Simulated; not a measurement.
YCl (R-3m): electronic heat capacity and spin susceptibility from the density of states

The calculation used DFT PBE+D3(BJ), scalar-relativistic, plane waves, PAW.

Settings: cutoff 420 eV, Γ-centred mesh 12×12×12 on the computed 4-atom cell, Gaussian smearing of 0.10 eV; no spin polarisation.

Relaxed cell: R-3m, a = 3.689 Å, b = 3.689 Å, c = 27.982 Å, α = 90.00°, β = 90.00°, γ = 120.00°, 4 atoms in the primitive cell. Whether it is the stable form of this composition wasn't checked.

The density of states at the Fermi level is 8.561 states/eV in the cell of 4 atoms (2 formula units; both spins, tetrahedra on a 18×18×18 mesh).

Question: What Sommerfeld coefficient and Pauli susceptibility does this give?

Answer: Per formula unit N(E_F) = 4.280 states/eV. γ = (π²/3) k_B² N(E_F) N_A = 2.357 mJ/(mol K²) per state/eV, so γ = 10.1 mJ/(mol K²), a mole of formula units. χ_P = μ_B² N(E_F) N_A = 3.23×10⁻⁵ emu/mol per state/eV gives 13.8×10⁻⁵ emu/mol. This is the bare band result: a measured γ of the same phase is as a rule larger by a factor 1 + λ from phonons and spin fluctuations, the spin part of χ is larger by the Stoner factor, and a measured χ also holds orbital and core terms. N(E_F) at one energy is sensitive to the mesh where the density of states has sharp peaks.

Cost: 1 run of about 2.1 core-minutes, on Arm Neoverse V1 (shared hosts).